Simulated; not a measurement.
**Debugging a calculation of Ni₃Sn**

Someone meant to compute Ni₃Sn with PBE, plane waves and PAW and wrote this input.

```yaml
crystal:
  lattice:
    - [4.22470335, 0.0, 0.0]
    - [0.0, 5.27822197, 0.0]
    - [0.0, 0.0, 4.4973683]
  atoms:
    - { symbol: Ni, position: [0.5, 0.74814595, 0.83104506] }
    - { symbol: Ni, position: [0.5, 0.5, 0.32969023] }
    - { symbol: Ni, position: [0.0, 0.75185405, 0.16895494] }
    - { symbol: Ni, position: [0.0, 0.24814595, 0.16895494] }
    - { symbol: Ni, position: [0.0, 0.5, 0.69570259] }
    - { symbol: Ni, position: [0.5, 0.0, 0.30429741] }
    - { symbol: Sn, position: [0.5, 0.25185405, 0.83104506] }
    - { symbol: Sn, position: [0.0, 0.0, 0.67030977] }
basis:
  ecutwfc: 420
kpoints:
  mp_grid: { grid: [8, 8, 8] }
hamiltonian:
  xc: pbe
scf:
  occupations: { method: gaussian, width: 0.1 }
  max_iter: 69
output:
  forces: true
  stress: true
  eigenvalues: true
```

Command:

```bash
dft run input.yaml --threads 2 --pin off --max-ram 5120MiB --backend cpu --events-out ev --progress --plain --runs-dir out
```

From the log (HF is the Harris–Foulkes energy, dr2 the density residual in eV):

```text
Pseudopotential: Ni, paw, valence charge 18, recommended cutoff 420 eV (normal)
Pseudopotential: Sn, paw, valence charge 14, recommended cutoff 420 eV (normal)
Crystal: 8 atoms, lattice volume = 100.286 Å³
Basis set: ecut = 420 eV, 1981 PW (Γ), exchange–correlation on 60×72×64 points (8 copies of the dense FFT grid, shifted against one another)
Bands: 82, of which v1, the nominal top of the filled ones, is band 68 counted from 1 (67 counted from 0)
Symmetry: 2 space group operations
Space group: Pm (ITA 6), of the structure as read, at distance tolerance 4.6e-5 Å
k-points: 170 of 512 (time reversal used)
Initial density: superposition of atomic densities, corrected by the library's trained network
SCF iter   1: HF=-47085.711910 eV  Δρ=1.20e-2  dr2=1.19e-1
SCF iter   2: HF=-47085.706761 eV  Δρ=4.75e-3  dr2=2.23e-2
SCF iter   3: HF=-47085.705788 eV  Δρ=9.41e-4  dr2=1.36e-3
SCF iter   4: HF=-47085.705722 eV  Δρ=2.43e-4  dr2=5.62e-5
SCF iter   5: HF=-47085.705676 eV  Δρ=1.65e-4  dr2=2.13e-5
SCF iter   6: HF=-47085.705672 eV  Δρ=4.75e-5  dr2=2.50e-6
SCF iter   7: HF=-47085.705672 eV  Δρ=1.52e-5  dr2=3.16e-7
SCF iter   8: F=-47085.705672 eV  HF=-47085.705672 eV  Δρ=4.77e-6  dr2=2.16e-8
SCF 1 converged in 8 iterations: F = -47085.705672 eV  dr2 = 2.16e-8
SCF converged after 8 iterations
Free energy (F): -47085.705672 eV
E sigma→0 (E₀):  -47085.687090 eV
Entropy (-TS):   -0.037164 eV (-4.646 meV/atom)
Fermi energy:    18.208125 eV
--- Forces (eV/Å), atoms counted from 1 ---
  atom   1  Ni     0.00000000    -0.10957836     0.22909230
  atom   2  Ni     0.00000000     0.66727233     0.14314227
  atom   3  Ni     0.00000000    -0.72051931     0.27805966
  atom   4  Ni     0.00000000     0.56037674     0.80256218
  atom   5  Ni     0.00000000     0.40817412    -1.13825242
  atom   6  Ni     0.00000000    -0.64474105     0.59666599
  atom   7  Sn     0.00000000     3.06678338     1.18672234
  atom   8  Sn     0.00000000    -3.22776874    -2.09797939
--- Stress (GPa, compression-positive) ---
       21.604232       0.000000       0.000000
        0.000000      10.200094       2.311315
        0.000000       2.311314       5.814118
  P = ⅓ Tr σ = 12.5395 GPa (125.395 kbar)
```

Problem. The run finished without an error. What is wrong all the same?

Solution. The fault is two atoms' positions swapped. Two unlike atoms sit on each other's sites. The cure is the atoms on their own sites.

Mended input, as a difference (which also takes the iteration limit of the reference run):

```diff
 crystal:
   atoms:
-    - { symbol: Ni, position: [0.5, 0.5, 0.32969023] }
+    - { symbol: Ni, position: [0.5, 0.25185405, 0.83104506] }
-    - { symbol: Sn, position: [0.5, 0.25185405, 0.83104506] }
+    - { symbol: Sn, position: [0.5, 0.5, 0.32969023] }
 scf:
-  max_iter: 69
```

Result of the mended run: a pressure of 6.73 GPa, a largest force of 0.035 eV/Å, no gap. The faulty run's energy lay 290 meV per atom higher.

Time of the mended run: 43 s on 2 threads of Intel(R) Xeon(R) Processor @ 2.70GHz, on a shared host, peak memory 0.95 GiB.